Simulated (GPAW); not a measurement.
TiSi in GPAW: convergence with k mesh

TiSi:

```xyz
2
Lattice="1.8162 -2.1176 0.0000 1.8162 2.1176 0.0000 0.0000 0.0000 3.8039" Properties=species:S:1:pos:R:3 pbc="T T T"
Ti    1.8162    0.0000    0.0000
Si    0.0000    0.0000    1.9020
```

The cell comes from a database or a generator and needn't be the stable form of this composition.

* Program: GPAW 26.7.0
* Task: convergence study
* Functional: PBE
* Potentials or basis: GPAW PAW data sets (gpaw-data 1.2.1)
* Cutoff: 600 eV
* Basis: pw
* k mesh: 2 × 2 × 2
* Occupations: fermi-dirac, width 0.05 eV
* Spin: no spin polarisation

These are the settings of the first run; the series varies k mesh, with any setting tied to it.

Hardware: 1 thread of Arm Neoverse V1, on a shared host.

Question: The values tried are 2 × 2 × 2, 3 × 3 × 2, 4 × 4 × 3, 5 × 5 × 4, 6 × 6 × 5, 7 × 7 × 5, 9 × 9 × 6, 11 × 11 × 8, 13 × 13 × 9, loosest first. From which on does the pressure stay within 0.1 GPa of the tightest run that finished?

Answer: From 11 × 11 × 8 on.

| k mesh | energy less the tightest run, at zero smearing (meV/atom) | pressure (GPa) | SCF cycles | CPU time (s) | peak memory (GiB) |
| --- | --- | --- | --- | --- | --- |
| 2 × 2 × 2 | -718.89 | -2.43 | 10 | 3.4 | 0.13 |
| 3 × 3 × 2 | -111.17 | -2.39 | 9 | 3.8 | 0.13 |
| 4 × 4 × 3 | 20.30 | -0.72 | 10 | 6.2 | 0.13 |
| 5 × 5 × 4 | 33.39 | 0.27 | 10 | 8.8 | 0.14 |
| 6 × 6 × 5 | 7.13 | 0.24 | 10 | 11 | 0.14 |
| 7 × 7 × 5 | -2.55 | -0.01 | 10 | 14 | 0.15 |
| 9 × 9 × 6 | 3.54 | 0.30 | 10 | 28 | 0.17 |
| 11 × 11 × 8 | -3.08 | 0.15 | 10 | 45 | 0.21 |
| 13 × 13 × 9 | 0.00 | 0.13 | 10 | 62 | 0.25 |

Not settled before the last step: the energy (to 1 meV/atom). Meshes of other sizes hit other points, so gaps and Fermi surfaces needn't settle smoothly. The tightest run that finished is the yardstick and may itself not be fully converged.
